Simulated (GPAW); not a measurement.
**Al: relaxation of cell and atoms with PBEsol**

The system is Al.

```xyz
1
Lattice="-1.5912 1.5912 1.5912 1.5912 -1.5912 1.5912 1.5912 1.5912 -1.5912" Properties=species:S:1:pos:R:3 pbc="T T T"
Al    0.0000    0.0000    0.0000
```

This isn't the form of Al at room conditions, which is fcc.

```yaml
Program: GPAW 26.7.0
Task: relaxation of cell and atoms
Functional: PBEsol
Potentials_or_basis: PAW data sets generated in the run's folder for this functional
Cutoff: 600 eV
Basis: pw
k_mesh: 12 × 12 × 12
Occupations: fermi-dirac, width 0.05 eV
Spin: no spin polarisation
Target_pressure: 20 GPa
Maxiter: 150
Optimizer: BFGS
Fmax: 0.02 eV/Å
Max_steps: 60
Target_pressure: 20 GPa
Convergence: density=1e-05 forces=0.0001
```

```json
{
 "Relaxed volume": "13.83 Å³/atom",
 "Relaxed cell": "a = 2.619 Å, b = 2.619 Å, c = 2.619 Å, α = 109.47°, β = 109.47°, γ = 109.47°",
 "Space group after relaxing (to 0.05 Å)": "Im-3m (No. 229)",
 "Energy change on relaxing (the enthalpy is what falls)": "+143.3 meV/atom",
 "Ionic steps": "4",
 "Pressure after relaxing": "19.9 GPa",
 "Band gap on the k mesh": "none (metal or under the smearing width)"
}
```

Step by step:
```csv
step,energy change (eV),largest force (eV/Å),pressure (GPa),volume (Å³)
1,0.0000,0.0000,2.44,16.12
2,0.0430,0.0000,9.74,14.94
3,0.1655,0.0000,21.80,13.66
4,0.1433,0.0000,19.90,13.83
```

Final structure:
```
Al
1.0
    -1.51220    1.51220    1.51220
     1.51220   -1.51220    1.51220
     1.51220    1.51220   -1.51220
Al
1
Direct
  0.00000 0.00000 0.00000
```

Levels at points of the mesh, in eV from the Fermi level:
```
           k point  band 1  band 2  band 3  band 4
(0.00, 0.00, 0.00)  -12.41   14.41   14.41   14.41
(0.50, 0.50, 0.00)   -5.00   -4.07    8.70    9.64
(0.50, 0.50, 0.50)    2.22    2.22    2.22    2.69
```

Run time: 8.8 s on 1 thread of AMD EPYC 9R45 96-Core Processor (Zen 5) (shared host), peak memory 0.16 GiB.

Caveat: the real-space grid changes only in steps as the cell moves.
